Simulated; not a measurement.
## Cu2O with nitrogen replacing O: do the settings matter for the field gradients?

Cell: a supercell of Cu2O (cuprite type, Pn-3m) built from a structure deposited in the COD (the entry's cell lengths or inner coordinates differ somewhat from later room-temperature determinations), with all atoms left at the host's positions.

```cif
data_Cu16NO7
_symmetry_space_group_name_H-M 'I-43m'
_symmetry_Int_Tables_number 217
_cell_length_a 8.5200
_cell_length_b 8.5200
_cell_length_c 8.5200
_cell_angle_alpha 90.000
_cell_angle_beta 90.000
_cell_angle_gamma 90.000
loop_
_atom_site_label
_atom_site_type_symbol
_atom_site_symmetry_multiplicity
_atom_site_Wyckoff_symbol
_atom_site_fract_x
_atom_site_fract_y
_atom_site_fract_z
Cu1 Cu 8 c 0.1250 0.1250 0.1250
Cu2 Cu 24 g 0.1250 0.1250 0.6250
N N 2 a 0.0000 0.0000 0.0000
O18 O 6 b 0.0000 0.0000 0.5000
O21 O 8 c 0.2500 0.2500 0.2500
```

One atom of each set is listed; the run and its k-mesh use a cell of 24 atoms with edges of 7.38, 7.38, 7.38 Å.

Reference run. The numbers come from a DFT calculation (PBE, plane waves and PAW, scalar-relativistic, 420 eV cutoff, Γ-centred 3×3×3 k-points, Fermi–Dirac smearing 0.01 eV, cell charge -1).

(1) The input is changed as follows: `total_charge`: -1 → 0. What happens to V_zz (10²¹ V/m²) and η?

Results:

(1) 

| site | V_zz reference | η reference | V_zz changed | η changed |
| --- | --- | --- | --- | --- |
| Cu1 | -7.09 | 0.00 | -6.04 | 0.00 |
| Cu2 | -5.82 | 0.26 | -5.12 | 0.21 |
| N | 0.00 | – | 0.00 | – |
| O18 | -0.77 | 0.00 | -0.22 | 0.00 |
| O21 | -1.29 | 0.00 | -1.42 | 0.00 |

The largest change of V_zz is on Cu1, from -7.09 to -6.04. In per cent, |V_zz| changes by -15 to -12 on Cu (all sites that start above 2). The changed cell is neutral, so it isn't the same charge state. It has an odd number of electrons and no spin polarisation, so the extra carrier is shared by both spins and spread out, where a real one carries spin and can localise. The gap no longer holds the Fermi energy in the changed run, so its gradients also hang on the k-mesh and the smearing. SCF iterations: 12 and 8.

On the reference run: The defect repeats with the cell of 24 atoms, so it feels its images: sites between two images don't show the values beside a lone defect, and zeros or small values of η there can come from the images' arrangement. Cu carries a gradient in the pure host already, so the values there aren't the defect's effect alone. A uniform background compensates the cell's charge. Semilocal functionals underestimate gradients at Cu(I) with two or three neighbours, in Cu₂O by a fifth to nearly a half. With a gap of 0.5 eV on this mesh, small gradients can still move by 0.1 × 10²¹ V/m² or more as the k-mesh gets denser. The neighbours have not yet relaxed around the defect (largest force 0.81 eV/Å), so a real crystal will differ.

Cost: of two timed runs behind this (inputs of 24 atoms), the shorter needed 40 s of wall time and the longer 55 s, on one thread of Arm Neoverse V2. Launch command: `dft run input.yaml --threads 1 --pin off --max-ram 3072MiB --backend cpu --events-out ev --progress --plain --runs-dir out`. The machines were shared, and the program was a development build.
